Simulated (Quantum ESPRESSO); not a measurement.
Crystal: NiO2.

```
CELL_PARAMETERS angstrom
2.79878 0.00000 0.00000
-1.39939 2.42382 0.00000
0.00000 0.00000 4.61827
ATOMIC_POSITIONS crystal
Ni 0.00000 0.00000 0.50000
O 0.33333 0.66667 0.29396
O 0.66667 0.33333 0.70604
```

The cell comes from a database or a generator and needn't be the stable form of this composition.

```yaml
Program: Quantum ESPRESSO 7.5
Task: single point
Functional: PBE
Potentials_or_basis: SSSP 1.3 efficiency PBE
Cutoff: 748 eV
Density_cutoff: 5987 eV
k_mesh: 11 × 11 × 6
Occupations: fermi-dirac, width 0.05 eV
Spin: collinear spin, ferromagnetic start
Starting_moments: "[1.0, 0.0, 0.0] μB"
```

On this cell: pressure 3.0 GPa; largest force 0.014 eV/Å; net moment 0.00 μB per cell; band gap on the k mesh 0.98 eV, indirect (least direct gap 1.23 eV).

The same run follows on a disturbed copy (atoms moved at random, drawn with an rms of 0.05 Å):

```xyz
3
Lattice="2.7988 0.0000 0.0000 -1.3994 2.4238 0.0000 0.0000 0.0000 4.6183" Properties=species:S:1:pos:R:3 pbc="T T T"
Ni    0.0220    0.0614    2.2762
O    -0.0335    1.6436    1.3483
O     1.4425    0.8056    3.2880
```

Problem. What changes?

Solution. The energy moves by +28.4 meV/atom; pressure 1.5 GPa; largest force 1.707 eV/Å; net moment 0.00 μB per cell; band gap on the k mesh 0.87 eV, indirect (least direct gap 1.13 eV).

Forces on the atoms (eV/Å):
```
Ni  -0.437 -1.044  1.279
O    0.736  0.393 -0.387
O   -0.299  0.651 -0.892
```

Stress tensor (GPa, compression positive):
```
 3.09 -1.91 -4.97
-1.91  2.64  1.48
-4.97  1.48 -1.16
```

Caveats: an odd mesh through Γ misses points on the zone boundary, where band edges often lie.

Run times: of two timed runs behind this (PBE single point; inputs of 3 atoms), the shorter took 3.2 min of wall time and the longer 13 min, on 2 threads of Intel Xeon Platinum 8375C (Ice Lake). Launch command: `OMP_NUM_THREADS=2 pw.x -in pw.in > pw.out`. The hosts were shared, so the times are rough.
